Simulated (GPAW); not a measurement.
# Ti3Ag (P4/mmm) in GPAW: a series of runs

The runs below take Ti3Ag through band structure, with PBEsol.

Everything below comes from runs of GPAW 26.7.0. Logs are shortened: lines on timing, memory, paths and dates and some standing lists are left out, and cuts for length are marked. The log counts tension as positive stress, the text compression.

## Step 1: The crystal as given

The structure is tetragonal, space group P4/mmm (No. 123). The conventional cell has a = 4.187 Å, b = 4.187 Å, c = 3.950 Å, α = 90.00°, β = 90.00°, γ = 90.00°. Around Ag (site symmetry 4/mmm) lie 12 Ti at 2.88 to 2.96 Å. Around Ti (site symmetry 4/mmm) lie 8 Ti at 2.88 Å and 4 Ag at 2.96 Å. Ti (site symmetry mmm) has 4 Ag at 2.88 Å and 8 Ti at 2.88 to 2.96 Å as nearest neighbours.

## Step 2: Band structure, PBEsol

Contents of run.py:

```python
from ase import Atoms
from ase.dft.bandgap import bandgap
from ase.io import write
from ase.units import GPa
from gpaw import GPAW, PW, setup_paths

setup_paths.insert(0, '.')

atoms = Atoms(['Ag', 'Ti', 'Ti', 'Ti'],
              cell=[[4.187, 0.0, 0.0],
                    [0.0, 4.187, 0.0],
                    [0.0, 0.0, 3.95]],
              scaled_positions=[[0.0, 0.0, 0.0],
                                [0.5, 0.5, 0.0],
                                [0.5, 0.0, 0.5],
                                [0.0, 0.5, 0.5]],
              pbc=True)

calc = GPAW(mode=PW(600),
            xc='PBEsol',
            kpts={'size': (7, 7, 7), 'gamma': True},
            occupations={'name': 'fermi-dirac', 'width': 0.05},
            nbands=48,
            convergence={'density': 1e-05, 'energy': 1e-05},
            maxiter=150,
            txt='gpaw.txt')
atoms.calc = calc
energy = atoms.get_potential_energy()
forces = atoms.get_forces()
stress = atoms.get_stress()
calc.write('gs.gpw')
write('result.traj', atoms)
print(f'Energy: {energy:.6f} eV')
print('Forces (eV/A):')
print(forces.round(4))
print('Stress (GPa):', (stress / GPa).round(3))
print('Fermi level:', round(calc.get_fermi_level(), 4), 'eV')
print(f'Gap: {bandgap(calc)[0]:.4f} eV, direct: {bandgap(calc, direct=True)[0]:.4f} eV')

path = atoms.cell.bandpath('GXMGZRAZ,XR,MA', npoints=60, eps=1e-4)
bs_calc = calc.fixed_density(kpts=path, symmetry='off', nbands=67,
                             convergence={'bands': 'CBM+6.0', 'eigenstates': 1e-6}, txt='bands.txt')
bs = bs_calc.band_structure()
bs.write('bs.json')
print(f'Gap on the path: {bandgap(bs_calc)[0]:.4f} eV')
```

Potentials or basis: PAW data sets generated in the run's folder for this functional, pw.

Run with:

```sh
gpaw-setup -f PBEsol Ag Ti
OMP_NUM_THREADS=1 python run.py
```

gpaw.txt:

```text
__  _  _
 | _ |_)|_||  |
 |__||  | ||/\| - 26.7.0

Input parameters:
  mode=PW(ecut=600.0),
  convergence={'density': 1e-05, 'energy': 1e-05},
  kpts=MonkhorstPack(size=(7, 7, 7), gamma=True),
  maxiter=150,
  nbands=48,
  occupations=Occupations(name='fermi-dirac', width=0.05),
  xc=XC(name='PBEsol')

Diagonalizing LCAO Hamiltonian
Converting LCAO to pw mode
    .---------.
   /|         |
  / |         |
 *  |         |
 | Ti         |
 |  .---------.
 | /  Tii    /
 |/         /
 Ag--------*

Atoms  # Å, Bohr magnetons
|   | symbol |        x |        y |        z |    initial magnetic moments |
|---|--------|----------|----------|----------|-----------------------------|
| 0 |     Ag | 0.000000 | 0.000000 | 0.000000 | ( 0.0000,  0.0000,  0.0000) |
| 1 |     Ti | 2.093500 | 2.093500 | 0.000000 | ( 0.0000,  0.0000,  0.0000) |
| 2 |     Ti | 2.093500 | 0.000000 | 1.975000 | ( 0.0000,  0.0000,  0.0000) |
| 3 |     Ti | 0.000000 | 2.093500 | 1.975000 | ( 0.0000,  0.0000,  0.0000) |

Unit cell  # Å
| periodic |        x |        y |        z |  lengths |    angles |
|----------|----------|----------|----------|----------|-----------|
|      yes | 4.187000 | 0.000000 | 0.000000 | 4.187000 | 90.000000 |
|      yes | 0.000000 | 4.187000 | 0.000000 | 4.187000 | 90.000000 |
|      yes | 0.000000 | 0.000000 | 3.950000 | 3.950000 | 90.000000 |

Number of symmetries: 16
Symmetry operations  # r_c * U_cc + t_c -> r_c
|    | kind |            matrix            |
|----|------|------------------------------|
|  0 |  E   |  1, 0, 0,  0, 1, 0,  0, 0, 1 |
|  1 |  σ   |  1, 0, 0,  0, 1, 0,  0, 0,-1 |
|  2 |  σ   |  1, 0, 0,  0,-1, 0,  0, 0, 1 |
|  3 |  C2  |  1, 0, 0,  0,-1, 0,  0, 0,-1 |
|  4 |  σ   |  0, 1, 0,  1, 0, 0,  0, 0, 1 |
|  5 |  C2  |  0, 1, 0,  1, 0, 0,  0, 0,-1 |
|  6 |  C4  |  0, 1, 0, -1, 0, 0,  0, 0, 1 |
|  7 |  S4  |  0, 1, 0, -1, 0, 0,  0, 0,-1 |
|  8 |  C4  |  0,-1, 0,  1, 0, 0,  0, 0, 1 |
|  9 |  S4  |  0,-1, 0,  1, 0, 0,  0, 0,-1 |
| 10 |  σ   |  0,-1, 0, -1, 0, 0,  0, 0, 1 |
| 11 |  C2  |  0,-1, 0, -1, 0, 0,  0, 0,-1 |
| 12 |  σ   | -1, 0, 0,  0, 1, 0,  0, 0, 1 |
| 13 |  C2  | -1, 0, 0,  0, 1, 0,  0, 0,-1 |
| 14 |  C2  | -1, 0, 0,  0,-1, 0,  0, 0, 1 |
| 15 |  i   | -1, 0, 0,  0,-1, 0,  0, 0,-1 |

BZ-sampling:
  Number of BZ points: 343
  Number of IBZ points: 40

  Monkhorst-Pack size: [7, 7, 7]
  Monkhorst-Pack shift: [0, 0, 0]

K-points  # in reciprocal-cell coordinates
|     |                                coordinates |     weight |
|-----|--------------------------------------------|------------|
|   0 | (  0.00000000,   0.00000000,   0.00000000) | 0.00291545 |
|   1 | (  0.00000000,   0.00000000,   0.14285714) | 0.00583090 |
|   2 | (  0.00000000,   0.00000000,   0.28571429) | 0.00583090 |
|   3 | (  0.00000000,   0.00000000,   0.42857143) | 0.00583090 |
|   4 | (  0.14285714,   0.00000000,   0.00000000) | 0.01166181 |
|   5 | (  0.14285714,   0.00000000,   0.14285714) | 0.02332362 |
|   6 | (  0.14285714,   0.00000000,   0.28571429) | 0.02332362 |
|   7 | (  0.14285714,   0.00000000,   0.42857143) | 0.02332362 |
|   8 | (  0.14285714,   0.14285714,   0.00000000) | 0.01166181 |
|   9 | (  0.14285714,   0.14285714,   0.14285714) | 0.02332362 |
| ... |                                            |            |
|  39 | (  0.42857143,   0.42857143,   0.42857143) | 0.02332362 |

Plane wave coefficients: 2339
Cutoff: 600.0 eV

Spin-components: 1 (collinear spins)
Bands:           48
Projectors:      24
Spin-degeneracy: 2
Datatype:        complex128

Parallelization:
  kpt:    1
  domain: 1
  band:   1

Density:
  Valence electrons: 53.0
  Components: 1
  Grid points: [24 24 24]
  Charge: 0.0  # |e|

Potential:
  Grid points: [24 24 24]

species:
  Ag:
    name:    Silver
    Z:       47.0
    valence: 17
    core:    30
    charge:  0.0  # [|e|]
    compensation charges:
      type: gauss
      rc: 0.40  # [Å]
      lmax: 2
    cutoffs:
      filter: 2.35  # [Å]
      core: 2.19  # [Å]
    projectors
    | kind |    occ | energy [eV] | rcut [Å] |
    |------|--------|-------------|----------|
    |   5s |  1.000 |      -4.417 |    1.286 |
    |   4p |  6.000 |     -58.524 |    1.328 |
    |   5p |  0.000 |      -0.670 |    1.328 |
    |   4d | 10.000 |      -7.455 |    1.180 |
    |    s |        |      22.795 |    1.286 |
    |    d |        |      19.756 |    1.180 |

    Using partial waves for Ag as LCAO basis

  Ti:
    name:    Titanium
    Z:       22.0
    valence: 12
    core:    10
    charge:  0.0  # [|e|]
    compensation charges:
      type: gauss
      rc: 0.38  # [Å]
      lmax: 2
    cutoffs:
      filter: 2.23  # [Å]
      core: 1.02  # [Å]
    projectors
    | kind |    occ | energy [eV] | rcut [Å] |
    |------|--------|-------------|----------|
    |   3s |  2.000 |     -62.441 |    1.270 |
    |   4s |  2.000 |      -4.477 |    1.270 |
    |   3p |  6.000 |     -38.776 |    1.058 |
    |   4p |  0.000 |      -1.449 |    1.058 |
    |   3d |  2.000 |      -4.275 |    1.058 |
    |    d |        |      22.937 |    1.058 |

    Using partial waves for Ti as LCAO basis

Reference energy: -214122.210520  # eV

eigensolver:
  PPCG
  Converge bands: occupied
  niter=2

density mixing:
  MSR1-Mixer
  Pratt-step length: 0.05
  Maximum mixing coefficient: 0.75
  Old densities: 10
  SVD Regularization: 0.005
  Good broyden scale: 1.0
  Trust region scale: 1.0
  Backstep threshold: 4.0
  History deletion threshold: 6.0
  Fourier metric: weight=20.0, sigma=0.015

occupation numbers:
  Fermi-Dirac:
    width: 0.0500  # eV

poisson solver:
  ecut: 4800.0  # eV

xc functional:
  name: PBEsol with 2 nearest neighbor stencil

convergence criteria:
- Maximum integral of absolute [dens]ity change: 1e-05 electrons / valence electron
- Maximum [total energy] change in last 3 cyles: 1e-05 eV / valence electron
- Maximum integral of absolute [eigenst]ate change: 4e-08 eV^2 / valence electron
maximum number of iterations: 150

SCF iterations
|iter     | |      energy | eigst |  dens |
|---------|-|-------------|-------|-------|
|iter:   1| |  -27.826699 | +0.04 |       |
|iter:   2| |  -26.398444 | -1.97 | -1.10 |
|iter:   3| |  -24.900901 | -1.59 | -1.18 |
|iter:   4| |  -24.742057 | -2.08 | -1.49 |
|iter:   5| |  -24.654947 | -3.10 | -1.66 |
|iter:   6| |  -24.648840 | -3.85 | -2.02 |
|iter:   7| |  -24.645130 | -3.43 | -2.18 |
|iter:   8| |  -24.645294 | -4.15 | -2.77 |
|iter:   9| |  -24.645346c| -5.27 | -3.41 |
|iter:  10| |  -24.645357c| -5.98 | -3.81 |
|iter:  11| |  -24.645359c| -6.90 | -4.34 |
|iter:  12| |  -24.645359c| -7.38 | -4.68 |
|iter:  13| |  -24.645359c| -7.91c| -5.41c|

Converged in 13 steps
Energy contributions relative to reference atoms: (reference = -214122.210520)

Energy contributions:
  Kinetic:          -0.680692
  Coulomb:          -2.183895
  Zero:              0.336264
  External:          0.000000
  Xc:              -22.083834
  Entropy:          -0.066406
  Spinorbit:         0.000000
  ----------------------------
  Free energy:     -24.678562
  Extrapolated:    -24.645359

dipole moment: (-26.772075, -26.772075, -25.252220)  # |e|*Ang

Fermi level: 8.271
Eigenvalues  # (at kpt = [0.000, 0.000, 0.000])
| band index |      eig [eV] | occ [0-2] |
|------------|---------------|-----------|
|          0 |       -48.246 |     2.000 |
|        ... |               |           |
|         18 |         3.172 |     2.000 |
|         19 |         3.172 |     2.000 |
|         20 |         3.181 |     2.000 |
|         21 |         5.508 |     2.000 |
|         22 |         7.767 |     2.000 |
|         23 |         7.767 |     2.000 |
[... 8 lines left out ...]
|         32 |        11.077 |     0.000 |
|         33 |        11.391 |     0.000 |
|        ... |               |           |
|         47 |        20.750 |     0.000 |

No gap
No difference between direct/indirect transitions

Forces  # eV/Ang
|       x |       y |       z |
|---------|---------|---------|
| 0.00000 | 0.00000 | 0.00000 |  # Ag   0
| 0.00000 | 0.00000 | 0.00000 |  # Ti   1
| 0.00000 | 0.00000 | 0.00000 |  # Ti   2
| 0.00000 | 0.00000 | 0.00000 |  # Ti   3

Stress tensor  # eV/Ang^3
|        x |        y |        z |
|----------|----------|----------|
| 0.043401 | 0.000000 | 0.000000 |
| 0.000000 | 0.043401 | 0.000000 |
| 0.000000 | 0.000000 | 0.028538 |

# Writing to gs.gpw (mode='')
```

Run time: 3.2 min. Hardware: 1 thread of Arm Neoverse V1, shared host; peak memory 0.46 GiB.

Results:

* Free energy: -24.6786 eV
* Pressure: -6.2 GPa
* Band gap along the path: none (metal or under the smearing width)

Levels at the corners of the path, in eV from the Fermi level:
| point | band 23 | band 24 | band 25 | band 26 | band 27 | band 28 | band 29 | band 30 |
| --- | --- | --- | --- | --- | --- | --- | --- | --- |
| Γ | -0.50 | -0.50 | -0.47 | -0.21 | 0.07 | 2.06 | 2.06 | 2.26 |
| X | -1.66 | -0.74 | -0.59 | -0.36 | 0.77 | 0.84 | 0.91 | 0.93 |
| M | -2.51 | -1.25 | -0.44 | -0.13 | -0.07 | -0.07 | 1.15 | 1.15 |
| Γ | -0.50 | -0.50 | -0.47 | -0.21 | 0.07 | 2.06 | 2.06 | 2.26 |
| Z | -1.52 | -0.69 | -0.69 | -0.53 | 0.73 | 0.73 | 0.80 | 1.39 |
| R | -2.31 | -1.13 | -0.75 | -0.41 | -0.10 | -0.08 | 0.97 | 1.06 |
| A | -1.12 | -0.88 | 0.12 | 0.17 | 0.17 | 0.46 | 0.74 | 0.83 |
| Z | -1.52 | -0.69 | -0.69 | -0.53 | 0.73 | 0.73 | 0.80 | 1.39 |
| X | -1.66 | -0.74 | -0.59 | -0.36 | 0.77 | 0.84 | 0.91 | 0.93 |
| R | -2.31 | -1.13 | -0.75 | -0.41 | -0.10 | -0.08 | 0.97 | 1.06 |
| M | -2.51 | -1.25 | -0.44 | -0.13 | -0.07 | -0.07 | 1.15 | 1.15 |
| A | -1.12 | -0.88 | 0.12 | 0.17 | 0.17 | 0.46 | 0.74 | 0.83 |

## Step 3: Band structure, PBEsol, spin-orbit coupling, no magnetisation

Edit run.py of step 2 so:

```diff
@@ -1 +1,2 @@
+import numpy as np
 from ase import Atoms
@@ -5,2 +6,3 @@
 from gpaw import GPAW, PW, setup_paths
+from gpaw.spinorbit import soc_eigenstates
 
@@ -45 +47,7 @@
 print(f'Gap on the path: {bandgap(bs_calc)[0]:.4f} eV')
+
+soc = soc_eigenstates(bs_calc, theta=90, phi=45)
+np.savetxt('soc_bands.dat', soc.eigenvalues(), fmt='%.4f')
+mesh = soc_eigenstates('gs.gpw', theta=90, phi=45)
+np.savetxt('soc_mesh.dat', mesh.eigenvalues(), fmt='%.4f')
+print('Fermi level with spin-orbit coupling:', round(mesh.fermi_level, 4), 'eV')
```

Potentials or basis: PAW data sets generated in the run's folder for this functional, pw.

Run with:

```sh
gpaw-setup -f PBEsol Ag Ti
OMP_NUM_THREADS=1 python run.py
```

Wall time 3.4 min (1 thread of Arm Neoverse V1, shared host); peak memory 0.61 GiB.

It converged, with:

```
Free energy             : -24.6786 eV
Pressure                : -6.2 GPa
Band gap along the path : none (metal or under the smearing width)
```

Stress tensor (GPa, compression positive):
```
-6.95  0.00  0.00
 0.00 -6.95  0.00
 0.00  0.00 -4.57
```

Levels at the corners of the path, in eV from the Fermi level:
```tsv
point	band 48	band 49	band 50	band 51	band 52	band 53	band 54	band 55	band 56	band 57
Γ	-0.51	-0.46	-0.46	-0.20	-0.20	0.07	0.07	1.99	1.99	2.12
X	-0.75	-0.59	-0.59	-0.36	-0.36	0.77	0.77	0.84	0.84	0.91
M	-1.25	-0.44	-0.44	-0.13	-0.13	-0.08	-0.08	-0.07	-0.07	1.15
Γ	-0.51	-0.46	-0.46	-0.20	-0.20	0.07	0.07	1.99	1.99	2.12
Z	-0.73	-0.66	-0.66	-0.54	-0.54	0.72	0.72	0.73	0.73	0.80
R	-1.13	-0.75	-0.75	-0.42	-0.42	-0.10	-0.10	-0.08	-0.08	0.97
A	-0.87	0.03	0.03	0.21	0.21	0.23	0.23	0.46	0.46	0.74
Z	-0.73	-0.66	-0.66	-0.54	-0.54	0.72	0.72	0.73	0.73	0.80
X	-0.75	-0.59	-0.59	-0.36	-0.36	0.77	0.77	0.84	0.84	0.91
R	-1.13	-0.75	-0.75	-0.42	-0.42	-0.10	-0.10	-0.08	-0.08	0.97
M	-1.25	-0.44	-0.44	-0.13	-0.13	-0.08	-0.08	-0.07	-0.07	1.15
A	-0.87	0.03	0.03	0.21	0.21	0.23	0.23	0.46	0.46	0.74
```

Caveat: spin-orbit coupling was added after a scalar SCF, so levels and gaps hold it while energy, forces, pressure and moments don't; this program's spin-orbit splittings come out too wide for heavy elements.
